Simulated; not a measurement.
# LaIrGe₃

Method: r²SCAN, scalar-relativistic; no spin polarisation; PAW, 500 eV, 10×10×10 k-mesh, Gaussian smearing of 0.05 eV; PAW files: the program's generated set soft_2.

```
CELL_PARAMETERS angstrom
-2.22613 2.22613 5.04128
2.22613 -2.22613 5.04128
2.22613 2.22613 -5.04128
ATOMIC_POSITIONS crystal
Ge 0.34238 0.84238 0.50000
Ge 0.84238 0.34238 0.50000
Ge 0.00018 0.00018 0.00000
Ir 0.23897 0.23897 0.00000
La 0.57912 0.57912 0.00000
```

The chain of runs began from a structure of the Materials Project database, expanded in volume; all values here are this work's own. Such entries can be computed or ordered models and not known phases.

Cell and atoms are those of this level's equilibrium.

The cell has space group I4mm (read at 0.01 Å). In it the stress is 0.03, 0.03, 0.02, 0.00, 0.00, 0.00 GPa and the largest force component 0.001 eV/Å. Each change below starts from this cell, without further relaxation. Stress is in GPa, positive in compression, in the order xx, yy, zz, yz, xz, xy; energies are counted from the cell above and are free energies with the smearing's entropy, which match forces and stress in a metal.

Q: What happens when atom 5 (La) is moved by 0.08 Å along y?

A: The energy changes by 14.3 meV per cell, and the force on it along the shift is -0.361 eV/Å (−F/u = 4.51 eV/Å²). Stress: 0.13, 0.13, 0.09, -0.13, 0.00, 0.00.
```tsv
atom	Fx (eV/Å)	Fy	Fz
Ge1	0.000	0.004	0.008
Ge2	0.000	0.071	-0.005
Ge3	0.000	0.216	-0.012
Ir4	0.000	0.070	0.000
La5	0.000	-0.361	0.009
```
In a harmonic crystal the energy would rise by −½F·u = ½ × 4.51 × 0.08² eV = 14.4 meV, which matches.

Q: A single strain component, atoms carried along, gave the stress -5.87, -1.72, -1.92, 0.00, 0.00, 0.00. Which component, and about how large?

A: An engineering strain of 3 % in xx; the energy changes by 56.8 meV per cell.

Q: All atoms and the cell are disturbed at random:
```
CELL_PARAMETERS angstrom
-2.30626 2.28135 5.02425
2.25411 -2.26873 4.99565
2.23574 2.19821 -5.01868
ATOMIC_POSITIONS crystal
Ge 0.35932 0.83699 0.51341
Ge 0.84486 0.30925 0.44940
Ge 0.97735 0.98917 0.97931
Ir 0.21590 0.25549 0.02178
La 0.60561 0.61213 0.03609
```
Give the energy change, the stress and the forces.

A: 573.1 meV per cell; stress -0.46, -2.50, 2.35, -0.46, 3.04, 1.91 GPa.
```tsv
atom	Fx (eV/Å)	Fy	Fz
Ge1	0.967	-0.491	-0.240
Ge2	0.992	0.153	-1.212
Ge3	0.009	0.640	-0.239
Ir4	-1.509	0.161	2.054
La5	-0.460	-0.462	-0.365
```

For elements this heavy, spin–orbit coupling would shift levels and gaps; it isn't included here.

Timing: 4 timed runs behind this (r2SCAN single point; inputs of 5 atoms) needed 39 s to 2.1 min of wall time each, on 4 threads of Arm Neoverse V2. Launch command: `dft run input.yaml --threads 4 --pin off --max-ram 7168MiB --backend cpu --events-out ev --progress --plain --runs-dir out`. The hosts were shared, so the times are rough. The program was a development build.
